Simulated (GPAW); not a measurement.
Crystal: CdSe.

```
CELL_PARAMETERS angstrom
0.00000 3.07027 3.07027
3.07027 0.00000 3.07027
3.07027 3.07027 0.00000
ATOMIC_POSITIONS crystal
Cd 0.00000 0.00000 0.00000
Se 0.25000 0.25000 0.25000
```

Measurements of this composition are mostly on another form, of space group No. 186.

- Program: GPAW 26.7.0
- Task: relaxation of cell and atoms
- Functional: PBEsol
- Potentials or basis: PAW data sets generated in the run's folder for this functional
- Cutoff: 600 eV
- Basis: pw
- k mesh: 8 × 8 × 8
- Occupations: fermi-dirac, width 0.05 eV
- Spin: no spin polarisation

At the start: pressure -1.6 GPa; volume 28.94 Å³/atom.

Q: How do energy, volume and symmetry change on relaxing?

A: Over 3 steps the energy falls by 4.6 meV/atom and the volume is 27.99 Å³/atom (-3.3 %); space group F-43m (No. 216, to 0.05 Å).

The path:
| step | energy change (eV) | largest force (eV/Å) | pressure (GPa) | volume (Å³) |
| --- | --- | --- | --- | --- |
| 1 | 0.0000 | 0.0000 | -1.59 | 57.88 |
| 2 | -0.0032 | 0.0000 | -1.30 | 57.53 |
| 3 | -0.0093 | 0.0000 | 0.06 | 55.97 |

Final structure:
```yaml
crystal:
  lattice:
    - [0.00000, 3.03606, 3.03606]
    - [3.03606, 0.00000, 3.03606]
    - [3.03606, 3.03606, 0.00000]
  atoms:
    - { symbol: Cd, position: [0.00000, 0.00000, 0.00000] }
    - { symbol: Se, position: [0.25000, 0.25000, 0.25000] }
```

Caveat: the real-space grid changes only in steps as the cell moves.

Cost: the PBEsol cell relaxation behind this (2 atoms in its input) needed 65 s of wall time on one thread of Intel Xeon Platinum 8375C (Ice Lake). The host was shared with other jobs.
